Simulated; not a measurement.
Runs of the program on MgTe. It takes space group Fm-3m (No. 225, cubic). The conventional cell has a = 5.945 Å, b = 5.945 Å, c = 5.945 Å, α = 90.00°, β = 90.00°, γ = 90.00°. Around Te (site symmetry m-3m) lie 6 Mg at 2.97 Å. Mg (site symmetry m-3m) is surrounded by 6 Te at 2.97 Å. The cell comes from a database or a generator and needn't be the stable form of this composition.

| task | level | k mesh | atoms under strain | gap on the mesh (eV) | pressure (GPa) |
| --- | --- | --- | --- | --- | --- |
| Born charges and dielectric tensor | PBEsol | 8 × 8 × 8 | - | 0.44 | - |
| elastic constants | PBE | 6 × 6 × 6 | relaxed | 0.45 | 0.8 |
| Born charges and dielectric tensor | PBE | 8 × 8 × 8 | - | (a) | - |
| phonons | PBEsol | 6 × 6 × 6 | - | 0.44 | - |
| elastic constants | PBEsol | 6 × 6 × 6 | relaxed | 0.44 | -0.9 |

Alike in all rows: potentials or basis built-in PAW; no spin polarisation; cell as given; cutoff (eV) 420; smearing fixed.

Task: Fill in the values left out.

Result: (a) 0.46.

Caveats: spin-orbit coupling is left out, which moves the levels of the heavy elements; the PAW data sets come from PBE, with cores solved anew for the run's functional, which leaves a small shift of forces and pressure (some runs); the gap is small at this level, which inflates the dielectric constant (some runs).

A k mesh can miss the band edges, and the runs leave out spin-orbit coupling on Te.

Timing: 5 timed runs behind this took 4.6 to 25 s of wall time each (median 18 s), on 2 threads of Arm Neoverse V1. For example: PBEsol elastic-constant run (2 atoms), 4.6 s; PBE elastic-constant run (2 atoms), 4.8 s; PBEsol phonon run, 18 s. The times give a sense of scale, and aren't a controlled comparison. The hosts were shared, so the times are rough. The program was a development build.
